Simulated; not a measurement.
## Ba3MgNb2O9, one structure, two calculations

Cell: an entry of the Crystallography Open Database (COD) whose atoms were relaxed with PBE, the cell held.

```cif
data_Ba3MgNb2O9
_symmetry_space_group_name_H-M 'P-3m1'
_symmetry_Int_Tables_number 164
_cell_length_a 5.7754
_cell_length_b 5.7754
_cell_length_c 7.0876
_cell_angle_alpha 90.000
_cell_angle_beta 90.000
_cell_angle_gamma 120.000
loop_
_atom_site_label
_atom_site_type_symbol
_atom_site_symmetry_multiplicity
_atom_site_Wyckoff_symbol
_atom_site_fract_x
_atom_site_fract_y
_atom_site_fract_z
Ba1 Ba 2 d 0.3333 0.6667 0.6666
Ba3 Ba 1 a 0.0000 0.0000 0.0000
Mg Mg 1 b 0.0000 0.0000 0.5000
Nb Nb 2 d 0.3333 0.6667 0.1790
O7 O 3 e 0.5000 0.0000 0.0000
O10 O 6 i 0.1712 0.3423 0.3261
```

One atom of each set is listed.

First run. Computed with an electronic-structure code: DFT, PBE, plane waves and PAW, scalar-relativistic, 420 eV cutoff, Γ-centred 5×5×3 k-points, Fermi–Dirac smearing 0.02 eV.

| site | V_zz (10²¹ V/m²) | η |
| --- | --- | --- |
| Ba1 | 0.25 | 0.00 |
| Ba3 | -0.17 | 0.00 |
| Mg | -0.11 | 0.00 |
| Nb | 0.96 | 0.00 |
| O7 | 1.63 | 0.02 |
| O10 | -0.53 | 0.68 |

Second run. The same atoms and settings, except that the cutoff is 300 eV.

(1) Given the first result, estimate the second.

Answers

(1) 

| site | V_zz | η | change of V_zz |
| --- | --- | --- | --- |
| Ba1 | 0.25 | 0.00 | 0.00 |
| Ba3 | -0.18 | 0.00 | -0.01 |
| Mg | -0.11 | 0.00 | 0.00 |
| Nb | 0.94 | 0.00 | -0.02 |
| O7 | 1.55 | 0.01 | -0.08 |
| O10 | -0.56 | 0.55 | -0.03 |

The largest change of V_zz is on O7, from 1.63 to 1.55. In per cent, |V_zz| changes by -2 on Nb, -5 to +4 on O (all sites that start above 0.5).

Without spin–orbit coupling (the program notes it for Ba and Nb) the gradients can shift by some per cent, and by up to a factor of two, as the program warns.

Timing: of two timed runs behind this (inputs of 15 atoms), the shorter needed 8.2 s of wall time and the longer 29 s, on one thread of Intel Xeon 6975P-C (Granite Rapids). Launch command: `dft run input.yaml --threads 1 --pin off --max-ram 2560MiB --backend cpu --events-out ev --progress --plain --runs-dir out`. The hosts were shared with other jobs. The program was a development build.
